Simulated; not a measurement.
## MgO: checking an input

System: MgO, a measured crystal structure (space group Fm-3m); the cell holds 2 atoms. Source: COD entry 9006458; it may be a high-temperature, high-pressure or metastable form.

Computed with DFT, r2SCAN, PAW, plane waves, scalar-relativistic.

```yaml
crystal:
  lattice:
    - [0.0, 2.1159, 2.1159]
    - [2.1159, 0.0, 2.1159]
    - [2.1159, 2.1159, 0.0]
  atoms:
    - { symbol: Mg, position: [0.0, 0.0, 0.0] }
    - { symbol: O, position: [0.5, 0.5, 0.5] }
hamiltonian:
  xc: r2scan
  pseudopotentials: { kind: paw }
basis:
  ecutwfc: 500
kpoints:
  mp_grid: { grid: [8, 8, 8] }
scf:
  occupations: { method: fermi_dirac, width: 0.02 }
  lower_state_search: "off"
  n_extra_bands: 0
  max_iter: 60
output:
  forces: true
  stress: true
```

Gaps of semilocal functionals run low against measured ones.

The run was started with:
```sh
dft run input.yaml --threads 2 --pin off --max-ram 5120MiB --backend cpu --events-out ev --progress --plain --runs-dir out
```

Machine: 2 threads of Intel(R) Xeon(R) Processor @ 2.50GHz (Skylake/Cascade Lake), with other jobs on the host.

**Question.** Does the program run this input?

**Answer.** No, it refuses it: inconsistent input (scf.n_extra_bands, scf.occupations.method): n_bands = 8 leaves no empty band above the 8 bands per channel that the deck's 16 electrons occupy, and the occupations search for the Fermi level (a smearing at a finite width, or tetrahedra): a level found among occupied bands alone can fill a metal as an insulator [...]

**Question.** What has to change?

**Answer.** The setting at fault is “0 bands beyond the filled ones”: with Fermi–Dirac smearing of 0.02 eV and the automatic number of bands the same cell converges in 6 iterations, with a gap of 5.49 eV on the k-mesh. Changes that cure it: 12 bands beyond the filled ones (6 iterations).
